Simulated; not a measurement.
# Perturbing KAuN4O12

Base: an entry of the Crystallography Open Database (COD), its atoms then relaxed with PBE in this cell.

```
K Au N O
1.0
     8.38137    0.00000    0.00000
     0.00000    7.14000    0.00000
    -5.14384    0.00000    8.62221
K Au N O
2 2 8 24
Direct
  0.50000 0.00000 0.50000
  0.50000 0.50000 0.00000
  0.00000 0.00000 0.00000
  0.00000 0.50000 0.50000
  0.69588 0.74764 0.83435
  0.30412 0.24764 0.66565
  0.30412 0.25236 0.16565
  0.69588 0.75236 0.33435
  0.82931 0.10808 0.17376
  0.17069 0.60808 0.32624
  0.17069 0.89192 0.82624
  0.82931 0.39192 0.67376
  0.92957 0.98135 0.25501
  0.07043 0.48135 0.24499
  0.07043 0.01865 0.74499
  0.92957 0.51865 0.75501
  0.77948 0.89255 0.80676
  0.22052 0.39255 0.69324
  0.22052 0.10745 0.19324
  0.77948 0.60745 0.30676
  0.72564 0.20497 0.19780
  0.27436 0.70497 0.30220
  0.27436 0.79503 0.80220
  0.72564 0.29503 0.69780
  0.82527 0.15258 0.04014
  0.17473 0.65258 0.45986
  0.17473 0.84742 0.95986
  0.82527 0.34742 0.54014
  0.75785 0.69663 0.96874
  0.24215 0.19663 0.53126
  0.24215 0.30337 0.03126
  0.75785 0.80337 0.46874
  0.56267 0.68214 0.71773
  0.43733 0.18214 0.78227
  0.43733 0.31786 0.28227
  0.56267 0.81786 0.21773
```

Atom numbers follow the list; atoms alike are taken as one site, whose name carries the number of the first.

Method: Kohn–Sham DFT, PBE, plane waves and PAW, scalar-relativistic, 420 eV cutoff, Γ-centred 3×3×3 k-points, Fermi–Dirac smearing 0.02 eV.

Gradients in 10²¹ V/m², for some of the sites:

```json
{"site": "K1", "atoms": "1", "V_zz base": "1.16", "η base": "0.73", "V_zz variant": "1.19", "η variant": "0.61"}
{"site": "K2", "atoms": "2", "V_zz base": "1.16", "η base": "0.73", "V_zz variant": "1.15", "η variant": "0.72"}
{"site": "Au3", "atoms": "3", "V_zz base": "-6.51", "η base": "0.53", "V_zz variant": "-6.51", "η variant": "0.52"}
{"site": "Au4", "atoms": "4", "V_zz base": "-6.51", "η base": "0.53", "V_zz variant": "-5.92", "η variant": "0.73"}
{"site": "N6", "atoms": "6", "V_zz base": "1.79", "η base": "0.76", "V_zz variant": "1.81", "η variant": "0.75"}
{"site": "N12", "atoms": "12", "V_zz base": "1.79", "η base": "0.77", "V_zz variant": "1.68", "η variant": "0.20"}
{"site": "O16", "atoms": "16", "V_zz base": "-19.74", "η base": "0.94", "V_zz variant": "-18.07", "η variant": "0.65"}
{"site": "O18", "atoms": "18", "V_zz base": "20.6", "η base": "0.48", "V_zz variant": "20.6", "η variant": "0.47"}
{"site": "O20", "atoms": "20", "V_zz base": "20.6", "η base": "0.48", "V_zz variant": "20.6", "η variant": "0.47"}
{"site": "O24", "atoms": "24", "V_zz base": "19.56", "η base": "0.91", "V_zz variant": "19.97", "η variant": "0.83"}
{"site": "O26", "atoms": "26", "V_zz base": "20.4", "η base": "0.51", "V_zz variant": "20.5", "η variant": "0.50"}
{"site": "O28", "atoms": "28", "V_zz base": "20.4", "η base": "0.51", "V_zz variant": "20.3", "η variant": "0.55"}
{"site": "O31", "atoms": "31", "V_zz base": "19.49", "η base": "0.97", "V_zz variant": "19.52", "η variant": "0.97"}
{"site": "O35", "atoms": "35", "V_zz base": "19.24", "η base": "0.96", "V_zz variant": "19.22", "η variant": "0.96"}
```

Problem. Which change was made?
A. x stretched by 1 %, ions relaxed
B. volume scaled by 0.96, ions relaxed
C. atom 16 (O) moved by 0.10 Å along (-0.053, -0.024, -0.081) Å
D. volume scaled by 1.03, ions relaxed

Solution. C. It leaves 36 symmetry-distinct sites where the base has 10, which no other option does. The largest change of V_zz is on O16, from -19.74 to -18.07. In per cent, |V_zz| changes by -1 to +3 on K, -9 to 0 on Au, -6 to +1 on N, -8 to +2 on O (all sites that start above 0.5). Where |V_zz| stays above 0.1, η moves most on N12, from 0.77 to 0.20. The table leaves out 22 of the 36 sites, with |V_zz| up to 20.57; their tensors move by 0.06 at most along any direction. The statements above cover all sites.

Spin–orbit coupling is left out, which by the program's warning shifts gradients at and beside heavy atoms such as Au by some per cent, and by up to a factor of two.
For the variant: The atoms aren't relaxed after the move (largest force 6.7 eV/Å).

Run times: 5 timed runs behind this (inputs of 36 atoms) took 50 s to 2.2 min of wall time each (median 81 s), on 4 threads of AMD EPYC 7R43 (Zen 3). Launch command: `dft run input.yaml --threads 4 --pin off --max-ram 8192MiB --backend cpu --events-out ev --progress --plain --runs-dir out`. The hosts were shared, so the times are rough. The program was a development build.
